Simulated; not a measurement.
# Bi: the effect of functional

Crystal: Bi.

```
Bi
1.0
     3.25982    0.00000    0.00000
     0.00000    3.24298    0.00000
    -0.08099    0.00000    6.48656
Bi
2
Direct
  0.54425 0.00000 0.74958
  0.45575 0.00000 0.25042
```

This isn't the form of Bi at room conditions, which is rhombohedral.

The cell isn't the ideal one: volume scaled by 1.02.

Alike in all runs:

* Program: an electronic-structure code
* Task: single point
* Potentials or basis: all-electron LAPW, scalar-relativistic
* Cutoff: 185 eV (chosen from the basis error)
* Basis error allowed: 0.001 eV/atom
* k mesh: 8 × 8 × 4
* Occupations: fermi-dirac, width 0.05 eV
* Spin: no spin polarisation

**Question.** One run gave: pressure -2.6 GPa; largest force 0.02 eV/Å. Which functional did it use?
A. LDA
B. PBEsol
C. r2SCAN

**Answer.** A.

```tsv
functional	pressure (GPa)	largest force (eV/Å)
LDA	-2.6	0.02
PBEsol	-1.4	0.01
r2SCAN	0.1	0.03
```

Run times: 3 timed runs behind this (inputs of 2 atoms) needed 19 to 25 s of wall time each, on one thread of Intel Xeon Platinum 8488C (Sapphire Rapids). The hosts were shared with other jobs. The program was a development build.
